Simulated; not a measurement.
# InSb: a single-point run

Wanted: field gradients for InSb.

Method: DFT, PBE, plane-wave PAW, default files, scalar-relativistic.

**Measured values to compare with.**

InSb, zinc-blende phase: phonons, dielectric constant, electron masses and a core level

Raman scattering from bulk crystals puts the zone-centre TO mode at 180 cm⁻¹ [1] and, at room temperature in (110) backscattering, at 179.6 cm⁻¹ [2]. The LO mode lies at 190.0 cm⁻¹ in (001) backscattering [2]. A buffer layer beneath an α-Sn film gives 187 cm⁻¹ for LO [3], but this is a weak shoulder on the α-Sn peak, so the bulk line is the better reference. Thermal expansion and anharmonicity leave the room-temperature frequencies a few cm⁻¹ below those of a static harmonic lattice.

THz reflectivity of a nominally undoped bulk crystal, fitted with a Drude–Lorentz model, gives TO at 5.3 THz, LO at 5.7 THz and ε∞ = 15.8 [6]. The fitted phonon damping of 0.6 THz exceeds the LO–TO splitting [6], so the Raman lines are a sharper test of the splitting.

THz-pump, THz-probe absorption in nominally undoped InSb shows a peak at 1.2 THz after intense THz excitation, seen at 80 K [4]; a later paper describes the same feature [5] and should not be counted as independent confirmation. It is tentatively assigned to a two-phonon difference process, LO minus LA at the zone boundary [4, 5], and is not a single-phonon frequency.

Cyclotron resonance gives a band-edge electron mass of 0.013 mₑ in earlier microwave work quoted in [8]. Photoexcited electrons in a 6.5 μm layer on GaAs give about 0.0149 mₑ at 4 K, which the authors find consistent with the earlier result within experimental error [8]. In a doped 30 nm quantum well the mass is 0.025 mₑ at 4.2 K [7].

Magnetotransport in another doped 30 nm well gives 0.022 ± 0.002 mₑ [9]. Confinement and the strongly nonparabolic conduction band raise both well masses above the bulk band-edge value.

X-ray photoemission places the In 3d level (presumably the 3d5/2 component) of an InSb(100) substrate under an oxide film at 444.0 eV [10].

Sources

[1] "Mapping of Electronic Band Gap along the Axis of Single InAs/InSbxAs1-x Heterostructured Nanowire" (2016, arXiv:1607.06570)
[2] "Raman study of lattice vibrations in type II superlattice InAs/InAs1-xSbx" (2017, arXiv:1704.04770)
[3] "Controlling structural phases of Sn through lattice engineering" (2024, arXiv:2407.17609)
[4] "Impact ionization in InSb probed by THz-pump THz-probe spectroscopy" (2008, arXiv:0812.4754)
[5] "THz-pump -- THz-probe spectroscopy of semiconductors at high field strengths" (2009, arXiv:0904.2516)
[6] "2D THz spectroscopic investigation of ballistic conduction-band electron dynamics in InSb" (2019, arXiv:1901.00691)
[7] "Cyclotron-resonance-assisted photon drag effect in InSb/InAlSb quantum wells excited by terahertz radiation" (2013, arXiv:1312.0726)
[8] "Hot electron cooling in InSb probed by ultrafast time-resolved terahertz cyclotron resonance" (2021, arXiv:2109.05241)
[9] "Ballistic superconductivity and tunable π–junctions in InSb quantum wells" (2019, doi:10.1038/s41467-019-11742-4)
[10] "Electrical properties and thermal stability in stack structure of HfO2/Al2O3/InSb by atomic layer deposition" (2017, doi:10.1038/s41598-017-09623-1)

Compared below:

From “Electronic Structure and Epitaxy of CdTe Shells on InSb Nanowires”, 2021, arxiv:2111.05126, for a bulk crystal of InSb: band gap 0.24 eV.

The results are compared with them further down.

**1. Starting point**

The structure is cubic, space group F-43m (No. 216). Conventional cell: a = 6.478 Å, b = 6.478 Å, c = 6.478 Å, α = 90.00°, β = 90.00°, γ = 90.00°. In (site symmetry -43m) is surrounded by 4 Sb at 2.81 Å. Sb (site symmetry -43m) has 4 In at 2.81 Å as nearest neighbours.

As a file:

```
In Sb
1.0
     0.00000    3.23910    3.23910
     3.23910    0.00000    3.23910
     3.23910    3.23910    0.00000
In Sb
1 1
Direct
  0.00000 0.00000 0.00000
  0.75000 0.75000 0.75000
```

**2. Input and run**

input.yaml

```yaml
crystal:
  lattice:
    - [0.0, 3.2391, 3.2391]
    - [3.2391, 0.0, 3.2391]
    - [3.2391, 3.2391, 0.0]
  atoms:
    - { symbol: In, position: [0.0, 0.0, 0.0] }
    - { symbol: Sb, position: [0.75, 0.75, 0.75] }
kpoints:
  mp_grid: { grid: [12, 12, 12] }
scf:
  occupations: { method: fermi_dirac, width: 0.05 }
  max_iter: 2
hamiltonian:
  xc: pbe
  pseudopotentials: { kind: paw }
output:
  forces: true
  stress: true
  populations: true
  efg:
    quadrupole_moments_barn: { In: 0.772, Sb: -0.543 }
    contact_densities: true
```

Launch:

```bash
$ dft run input.yaml --threads 1 --pin off --max-ram 3072MiB --backend cpu --events-out ev --progress --plain --runs-dir out
```

The program printed:

```text
Warning: RAYON_NUM_THREADS=1 ignored (pool sized by the plan → 1); use --threads N
In, Sb: output.efg is read without spin–orbit coupling, which moves field gradients at and beside such atoms by some per cent and up to a factor of two; PAW files take it under magnetization.noncollinear and magnetization.spin_orbit
Engine: dft, x86_64-unknown-linux-gnu
Pseudopotentials: kind: paw
Pseudopotential: In, paw, valence charge 13, recommended cutoff 420 eV (normal), In.paw
Pseudopotential: Sb, paw, valence charge 15, recommended cutoff 420 eV (normal), Sb.paw
Functional definition: PBE
  parameter kappa = 0.804
  parameter beta = 0.06672455060314922
  exchange = pbe_x(kappa = kappa, mu = beta*pi^2/3)
  correlation = pbe_c(beta = beta)
Crystal: 2 atoms, lattice volume = 67.968 Å³
Basis set: ecut = 420 eV, 1363 PW (Γ), exchange–correlation on 64×64×64 points (8 copies of the dense FFT grid, shifted against one another)
Bands: 18, of which v1, the nominal top of the filled ones, is band 14 counted from 1 (13 counted from 0)
Symmetry: 24 space group operations
Space group: F-43m (ITA 216), of the structure as read, at distance tolerance 4.1e-5 Å
k-points: 72 of 1728 (time reversal used)
Non-local potential: In, projectors of the file, l = 0: 2, l = 1: 2, l = 2: 2, l = 3: 2
Non-local potential: Sb, projectors of the file, l = 0: 2, l = 1: 2, l = 2: 2, l = 3: 2
PAW form: soft (Blöchl's): semilocal exchange-correlation on the pseudo side does not see the compensation charge
PAW one-centre angular grid: In, 590 points (default); XC on 64 Gauss nodes
PAW one-centre angular grid: Sb, 590 points (default); XC on 64 Gauss nodes
Initial density: superposition of atomic densities (neutral atoms: chi_scale 0, normalization atom), corrected by the library's trained network
Initial wavefunctions: pseudopotential atomic-orbital guess
Functional: x = pbe(κ = 0.804, μ = 0.2195149727645171), c = pbe(β = 0.06672455060314922)
SCF iter   1: F=—  HF=-12082.542768 eV  |F-HF|=—  |Δ(HF+E_count)|=         —  Δρ=1.87e-3  dr2=6.08e-3  ethr=1.77e-3  ⟨swp⟩=4.4  Hψ=14049  notcnv=0
preconditioner: auto → none  [insulator: Δε(μ)=0.522 eV  Ē_g=14.060 eV  σ=0.050 eV  W_gap=0.86  n_scr=14 (ndim 8)  ℏωp=19.1 eV  f_vac=0.112  D(μ)=0.02/eV (n_scr^D=0)  ε∞_Penn≈2.8]
SCF iter   2: F=—  HF=-12082.541629 eV  |F-HF|=—  |Δ(HF+E_count)|=   1.14e-3  Δρ=5.93e-4  dr2=3.58e-4  ethr=2.17e-5  ⟨swp⟩=3.1  Hψ=7569  notcnv=0
Error: did not converge after 2 iterations: dr2 = 3.58e-4 (threshold 1.00e-7), under the density mixer `msr1`, which `scf.mixing.algorithm: auto` chose by the deck's other keys (type `scf.mixing.algorithm: msr1` to keep it); raise `scf.max_iter`, which need not help a stalled SCF, or adjust the mixing (`scf.mixing`) or, under a smearing, its width (`scf.occupations.width`, in either direction: another width is another result); this SCF holds its density and magnetisation to the symmetry operations that it keeps, and cannot end on a state that breaks one of them: if the state sought breaks one, re-run with `crystal.symmetry.detect: false`, without `crystal.symmetry.time_reversal: true`, on a non-collinear deck whose state breaks time reversal, with `crystal.symmetry.time_reversal: false` beside it (there exact exchange or a DFT+U term alone can polarise the run; a magnetic state wants starting moments), where the deck allows it (that run may end on another state, and need not converge either); this run sums exchange and correlation on more points than the dense box has (`basis.xc_grid`), where a deck that converges on the dense box may not converge: try another level (where the key is left out runs that use forces, runs that use the stress, dielectric runs by a finite field, finite-displacement phonons, runs of phonons.displacement_patterns under a GGA or a meta-GGA, phonons by method: dfpt, dielectric runs by the response, runs on support functions, runs on PAW files under a meta-GGA or a hybrid on one, runs at kind: all_electron or under a hybrid on a GGA, runs under a text's formulas of a gradient, and runs on PAW files that evaluate rPW86 or Becke's exchange or LYP's correlation can take a finer level, which can go by the root key accuracy; a number is taken as typed), or, where it is served, `1`, the dense box, on which forces and the stress change with where the atoms sit on the grid; a lower level also moves a field's Born charges, by the response (dielectric, § Limitations, in the input reference) or by a finite field; under a meta-GGA, try another mixer (`scf.mixing.algorithm: anderson` or `broyden`); mind that the stability of the state on which such a run converges can go unchecked at the default of `scf.lower_state_search`; see `basis.xc_grid`, Limitations — the other mixer that `auto` picks from is left to try (`scf.mixing.algorithm: broyden`); it can need more iterations, either can converge an SCF that the other leaves open, and the two can end on different states; the input reference at `scf.mixing.algorithm` says more, and from which start to try it
```

It took 4.7 s on 1 thread of Intel Xeon Platinum 8375C at 2.90GHz (Ice Lake), shared host; peak memory 0.44 GiB.

**3. Diagnosis**

After 2 cycles the loop was ended unconverged. The density residual dr2 fell from 0.00608 to 3.6e-4 eV (threshold 1.0e-7) and was still falling. Its numbers are not properties of the system.

Look at the input: scf.max_iter is 2. The limit on iterations ended the loop before it was done.

The cure: delete scf.max_iter (the default then holds).

**4. Again, with the input mended**

Besides the cure, the input differs in scf.occupations.

input.yaml, as its differences from that of step 2:

```diff
@@ -11,4 +11,3 @@
 scf:
-  occupations: { method: fermi_dirac, width: 0.05 }
-  max_iter: 2
+  occupations: { method: fermi_dirac, width: 0.02 }
 hamiltonian:
```

Launch:

```bash
$ dft run input.yaml --threads 1 --pin off --max-ram 3072MiB --backend cpu --events-out ev --progress --plain --runs-dir out
```

Excerpt of the output:

```text
[...]
Basis set: ecut = 420 eV, 1363 PW (Γ), exchange–correlation on 64×64×64 points (8 copies of the dense FFT grid, shifted against one another)
[...]
k-points: 72 of 1728 (time reversal used)
[...]
SCF iter   1: F=—  HF=-12082.544652 eV  |F-HF|=—  |Δ(HF+E_count)|=         —  Δρ=1.88e-3  dr2=5.82e-3  ethr=1.77e-3  ⟨swp⟩=6.3  Hψ=6981  notcnv=0
preconditioner: auto → none  [insulator: Δε(μ)=0.521 eV  Ē_g=14.060 eV  σ=0.020 eV  W_gap=0.69  n_scr=14 (ndim 8)  ℏωp=19.1 eV  f_vac=0.112  D(μ)=0.04/eV (n_scr^D=0)  ε∞_Penn≈2.8]
SCF iter   2: F=—  HF=-12082.541590 eV  |F-HF|=—  |Δ(HF+E_count)|=   3.06e-3  Δρ=8.86e-4  dr2=5.86e-4  ethr=2.08e-5  ⟨swp⟩=3.0  Hψ=2919  notcnv=0
[...]
SCF iter   5: F=—  HF=-12082.541713 eV  |F-HF|=—  |Δ(HF+E_count)|=   2.28e-5  Δρ=2.74e-5  dr2=6.93e-7  ethr=6.19e-8  ⟨swp⟩=2.0  Hψ=1585  notcnv=0
SCF iter   6: F=-12082.541714 eV  HF=-12082.541714 eV  |F-HF|=2.65e-8  |Δ(HF+E_count)|=   1.21e-6  Δρ=5.14e-6  dr2=1.85e-8  ethr=3.57e-10  ⟨swp⟩=7.5  Hψ=6084  notcnv=0
[...]
SCF converged after 6 iterations
Free energy (F): -12082.541714 eV
[...]
E sigma→0 (E₀):  -12082.541687 eV
[...]
Fermi energy:    7.405490 eV
[...]
  P = ⅓ Tr σ = 3.1414 GPa (31.414 kbar)
[...]
```

Run time: 10 s. Hardware: 1 thread of Intel Xeon Platinum 8375C at 2.90GHz (Ice Lake), shared host; peak memory 0.53 GiB.

Both runs on one scale. The quantity is the density residual dr2, in eV.

```tsv
cycle	first try	second try
1	0.00608	0.00582
2	3.6e-4	5.9e-4
3	-	6.3e-5
4	-	1.7e-5
5	-	6.9e-7
6	-	1.9e-8
```

The printed gradients, by site:

```tsv
site	atoms	first shell	V_zz (10²¹ V/m²)	η	C_Q (MHz)
In	1	4 Sb at 2.81 Å	0.00	–	0 (¹¹⁵In)
Sb	2	4 In at 2.81 Å	0.00	–	0 (¹²¹Sb)
```

Conventions: |V_zz| ≥ |V_yy| ≥ |V_xx|, η = (V_xx − V_yy)/V_zz, C_Q = eQV_zz/h. Q values from Pyykkö, Mol. Phys. 116, 1328 (2018).

**5. Outcome**

```
                           quantity                        value
                          first try  not converged, 2 SCF cycles
                              cause  too low a cap on iterations
                         second try      converged, 6 SCF cycles
energy (zero set by the potentials)               -12082.5417 eV
                           pressure                     3.14 GPa
                    gap on the mesh    none (metal on this mesh)
                      largest force                   0.000 eV/Å
               largest V_zz in size       0.00 × 10²¹ V/m² at In
```

In words: With the input mended the run converges in 6 SCF cycles. The compound has a measured gap of 0.24 eV (quoted in “Electronic Structure and Epitaxy of CdTe Shells on InSb Nanowires”, 2021, arxiv:2111.05126); a metallic result here is the functional's error, not the solid's nature.
